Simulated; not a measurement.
**Si3N4 with a defect (Ti on a Si site): a single-point run**

Aim: the field gradients at the nuclei of Si3N4 with a defect (Ti on a Si site), from a sound single-point run.

Method: DFT, PBE, plane-wave PAW, default files, scalar-relativistic.

### 1 Starting point

It takes space group Pm (No. 6, monoclinic). The conventional cell has a = 7.604 Å, b = 8.719 Å, c = 7.604 Å, α = 90.00°, β = 120.00°, γ = 90.00°. Ti (site symmetry m) has 4 N at 1.73 to 1.74 Å as nearest neighbours. Si (site symmetry 1) has 4 N at 1.73 to 1.74 Å as nearest neighbours. Around Si (site symmetry m) lie 4 N at 1.73 to 1.74 Å. Only part of the 28 independent sites is listed.

Structure file:

```
CELL_PARAMETERS angstrom
7.60440 0.00000 0.00000
-3.80220 6.58560 0.00000
0.00000 0.00000 8.71890
ATOMIC_POSITIONS crystal
Ti 0.76848 0.17456 0.08333
Si 0.76848 0.17456 0.41667
Si 0.76848 0.17456 0.75000
Si 0.59392 0.76848 0.25000
Si 0.59392 0.76848 0.58333
Si 0.59392 0.76848 0.91667
Si 0.82544 0.59392 0.08333
Si 0.82544 0.59392 0.41667
Si 0.82544 0.59392 0.75000
Si 0.23152 0.82544 0.25000
Si 0.23152 0.82544 0.58333
Si 0.23152 0.82544 0.91667
Si 0.40608 0.23152 0.08333
Si 0.40608 0.23152 0.41667
Si 0.40608 0.23152 0.75000
Si 0.17456 0.40608 0.25000
Si 0.17456 0.40608 0.58333
Si 0.17456 0.40608 0.91667
N 0.03050 0.33024 0.08333
N 0.03050 0.33024 0.41667
N 0.03050 0.33024 0.75000
N 0.70026 0.03050 0.25000
N 0.70026 0.03050 0.58333
N 0.70026 0.03050 0.91667
N 0.66976 0.70026 0.08333
N 0.66976 0.70026 0.41667
N 0.66976 0.70026 0.75000
N 0.96950 0.66976 0.25000
N 0.96950 0.66976 0.58333
N 0.96950 0.66976 0.91667
N 0.29974 0.96950 0.08333
N 0.29974 0.96950 0.41667
N 0.29974 0.96950 0.75000
N 0.33024 0.29974 0.25000
N 0.33024 0.29974 0.58333
N 0.33024 0.29974 0.91667
N 0.66667 0.33333 0.08333
N 0.66667 0.33333 0.41667
N 0.66667 0.33333 0.75000
N 0.33333 0.66667 0.25000
N 0.33333 0.66667 0.58333
N 0.33333 0.66667 0.91667
```

### 2 The calculation

The input, input.yaml:

```yaml
crystal:
  lattice:
    - [7.6044, 0.0, 0.0]
    - [-3.8022, 6.5856035805, 0.0]
    - [0.0, 0.0, 8.7189]
  atoms:
    - { symbol: Ti, position: [0.768477, 0.174557, 0.0833333333] }
    - { symbol: Si, position: [0.768477, 0.174557, 0.4166666667] }
    - { symbol: Si, position: [0.768477, 0.174557, 0.75] }
    - { symbol: Si, position: [0.59392, 0.768477, 0.25] }
    - { symbol: Si, position: [0.59392, 0.768477, 0.5833333333] }
    - { symbol: Si, position: [0.59392, 0.768477, 0.9166666667] }
    - { symbol: Si, position: [0.825443, 0.59392, 0.0833333333] }
    - { symbol: Si, position: [0.825443, 0.59392, 0.4166666667] }
    - { symbol: Si, position: [0.825443, 0.59392, 0.75] }
    - { symbol: Si, position: [0.231523, 0.825443, 0.25] }
    - { symbol: Si, position: [0.231523, 0.825443, 0.5833333333] }
    - { symbol: Si, position: [0.231523, 0.825443, 0.9166666667] }
    - { symbol: Si, position: [0.40608, 0.231523, 0.0833333333] }
    - { symbol: Si, position: [0.40608, 0.231523, 0.4166666667] }
    - { symbol: Si, position: [0.40608, 0.231523, 0.75] }
    - { symbol: Si, position: [0.174557, 0.40608, 0.25] }
    - { symbol: Si, position: [0.174557, 0.40608, 0.5833333333] }
    - { symbol: Si, position: [0.174557, 0.40608, 0.9166666667] }
    - { symbol: "N", position: [0.0305, 0.33024, 0.0833333333] }
    - { symbol: "N", position: [0.0305, 0.33024, 0.4166666667] }
    - { symbol: "N", position: [0.0305, 0.33024, 0.75] }
    - { symbol: "N", position: [0.70026, 0.0305, 0.25] }
    - { symbol: "N", position: [0.70026, 0.0305, 0.5833333333] }
    - { symbol: "N", position: [0.70026, 0.0305, 0.9166666667] }
    - { symbol: "N", position: [0.66976, 0.70026, 0.0833333333] }
    - { symbol: "N", position: [0.66976, 0.70026, 0.4166666667] }
    - { symbol: "N", position: [0.66976, 0.70026, 0.75] }
    - { symbol: "N", position: [0.9695, 0.66976, 0.25] }
    - { symbol: "N", position: [0.9695, 0.66976, 0.5833333333] }
    - { symbol: "N", position: [0.9695, 0.66976, 0.9166666667] }
    - { symbol: "N", position: [0.29974, 0.9695, 0.0833333333] }
    - { symbol: "N", position: [0.29974, 0.9695, 0.4166666667] }
    - { symbol: "N", position: [0.29974, 0.9695, 0.75] }
    - { symbol: "N", position: [0.33024, 0.29974, 0.25] }
    - { symbol: "N", position: [0.33024, 0.29974, 0.5833333333] }
    - { symbol: "N", position: [0.33024, 0.29974, 0.9166666667] }
    - { symbol: "N", position: [0.6666666667, 0.3333333333, 0.0833333333] }
    - { symbol: "N", position: [0.6666666667, 0.3333333333, 0.4166666667] }
    - { symbol: "N", position: [0.6666666667, 0.3333333333, 0.75] }
    - { symbol: "N", position: [0.3333333333, 0.6666666667, 0.25] }
    - { symbol: "N", position: [0.3333333333, 0.6666666667, 0.5833333333] }
    - { symbol: "N", position: [0.3333333333, 0.6666666667, 0.9166666667] }
kpoints:
  mp_grid: { grid: [3, 3, 2] }
scf:
  occupations: { method: fermi_dirac, width: 0.01 }
  max_iter: 100
hamiltonian:
  xc: pbe
  pseudopotentials: { kind: paw }
output:
  forces: true
  stress: true
  populations: true
  efg:
    quadrupole_moments_barn: { Ti: 0.247, "N": 0.02044 }
    contact_densities: true
basis:
  ecutwfc: "80 eV"
```

Started as:

```bash
> dft run input.yaml --threads 1 --pin off --max-ram 3072MiB --backend cpu --events-out ev --progress --plain --runs-dir out
```

**Question.** How will this run end, and is anything wrong with its input?

This run ends as converged, with warnings (cutoff below recommended). It gives a pressure of 84 GPa and a largest force of 2.2 eV/Å, which is large; a structure far from rest gives such values too, whatever the setting.

Look at the input: basis.ecutwfc is 80 eV. The cutoff lies far under what these potentials need. The potentials' recommended cutoff is 420 eV.

To check: delete basis.ecutwfc (the default then holds).

Run times: of two timed runs behind this (inputs of 42 atoms), the shorter took 46 s of wall time and the longer 3.5 min, on one thread of Arm Neoverse N1. The hosts were shared, and the program was a development build.
